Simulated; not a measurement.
Starting structure of a cell relaxation (symmetry kept):

```yaml
crystal:
  lattice:
    - [3.59999, 0.00000, 0.00000]
    - [0.00000, 3.59999, 0.00000]
    - [0.00000, 0.00000, 7.85850]
  atoms:
    - { symbol: Zr, position: [0.50000, 0.50000, 0.26578] }
    - { symbol: Zr, position: [0.00000, 0.00000, 0.73489] }
    - { symbol: P, position: [0.50000, 0.00000, 0.99879] }
    - { symbol: P, position: [0.00000, 0.50000, 0.99879] }
    - { symbol: P, position: [0.00000, 0.00000, 0.37912] }
    - { symbol: S, position: [0.50000, 0.50000, 0.62262] }
```

Theory: DFT PBE+D3(BJ), scalar-relativistic, plane waves, PAW.

Settings: cutoff 420 eV, Γ-centred mesh 10×10×6 on the computed 6-atom cell, Gaussian smearing of 0.10 eV; no spin polarisation.

**Question.** What does it relax to?

**Answer.** The volume goes down by 0.62 Å³/atom to 16.35 Å³/atom, and the energy falls by 9.7 meV/atom. Final structure:
```cif
data_structure
_symmetry_space_group_name_H-M 'P4mm'
_symmetry_Int_Tables_number 99
_cell_length_a 3.5528
_cell_length_b 3.5528
_cell_length_c 7.7718
_cell_angle_alpha 90.000
_cell_angle_beta 90.000
_cell_angle_gamma 90.000
_cell_volume 98.10
loop_
_atom_site_label
_atom_site_type_symbol
_atom_site_symmetry_multiplicity
_atom_site_Wyckoff_symbol
_atom_site_fract_x
_atom_site_fract_y
_atom_site_fract_z
_atom_site_occupancy
Zr1 Zr 1 b 0.50000 0.50000 0.26576 1
Zr2 Zr 1 a 0.00000 0.00000 0.73475 1
P1 P 2 c 0.50000 0.00000 0.99912 1
P2 P 1 a 0.00000 0.00000 0.37969 1
S1 S 1 b 0.50000 0.50000 0.62156 1
```

Course of the relaxation (steps run on the plane waves of an earlier cell, and the basis is chosen afresh near the end, so energy and pressure can step there; trial steps that raised the energy were taken back; energies are free energies):

```csv
step,E − E_final (meV/atom),largest force component (eV/Å),P (GPa),V (Å³/atom)
1,9.7,0.018,-4.84,16.97
2,8.0,0.062,4.50,15.87
3,0.1,0.091,-0.27,16.37
4,-0.1,0.031,-0.04,16.35
5,-0.1,0.035,0.02,16.35
6,-0.1,0.004,0.00,16.35
7,0.0,0.004,-0.01,16.35
```

Time and hardware: the PBE+D3(BJ) cell relaxation behind this (6 atoms in its input) needed 3.3 min of wall time on one thread (processor not recorded). The program was a development build.
